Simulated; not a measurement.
# HCl, one cell by several methods

```
H Cl
1.0
     2.91250   -2.52650    0.00000
     2.91250    2.52650    0.00000
     0.00000    0.00000    5.37300
H Cl
2 2
Direct
  0.91900 0.08100 0.83000
  0.08100 0.91900 0.33000
  0.75000 0.25000 0.00000
  0.25000 0.75000 0.50000
```

Atoms are numbered in the order listed.

Conventional cell: a = 5.825 Å, b = 5.053 Å, c = 5.373 Å, α = 90.00°, β = 90.00°, γ = 90.00°. H (atom 1) is surrounded by 1 Cl at 1.25 Å. Around Cl (atom 3) lie 1 H at 1.25 Å.

The geometry is COD entry 9016437, unchecked; take it as a test cell.

Methods: DFT, PBE, PAW with the program's default frozen-core files, scalar-relativistic; DFT, PBE, all-electron LAPW, scalar-relativistic.

For PAW: a Γ-centred 8×8×6 k mesh, Fermi–Dirac smearing of 0.01 eV, cutoff 420 eV, no spin polarisation. LAPW targets a basis error of 1 meV/atom. The runs share mesh, smearing and spin set-up. Plane-wave (PAW) pressures include the program's estimate of the Pulay term.

Stress and pressure are positive in compression.

Levels count from the top of the valence band.

```
                       quantity     PAW    LAPW
                 pressure (GPa)    3.65    3.63
                stress xx (GPa)    1.06    1.06
                stress yy (GPa)    4.71    4.68
                stress zz (GPa)    5.17    5.14
          force on H1, z (eV/Å)       ?  -1.242
         force on Cl3, z (eV/Å)       ?       ?
                  band gap (eV)   5.833   5.836
 highest filled level at Y (eV)  -0.593  -0.593
   lowest empty level at Y (eV)   6.648   6.649
 highest filled level at T (eV)  -1.002  -1.003
   lowest empty level at T (eV)   7.777   7.780
highest filled level at G0 (eV)  -0.965  -0.965
  lowest empty level at G0 (eV)   7.706   7.709
```

**Question.** Fill in "PAW" for the row "force on H1, z (eV/Å)".

**Answer.** -1.254.

**Question.** What belongs in the row "force on Cl3, z (eV/Å)", column "LAPW"?

**Answer.** 1.242.

**Question.** What belongs in the row "force on Cl3, z (eV/Å)", column "PAW"?

**Answer.** 1.254.

Cost: of two timed runs behind this (inputs of 4 atoms), the shorter needed 53 s of wall time and the longer 3.2 min, on one thread of Arm Neoverse V1. Launch command: `dft run input.yaml --threads 1 --pin off --max-ram 3072MiB --backend cpu --events-out ev --progress --plain --runs-dir out`. The hosts were shared with other jobs. The program was a development build.
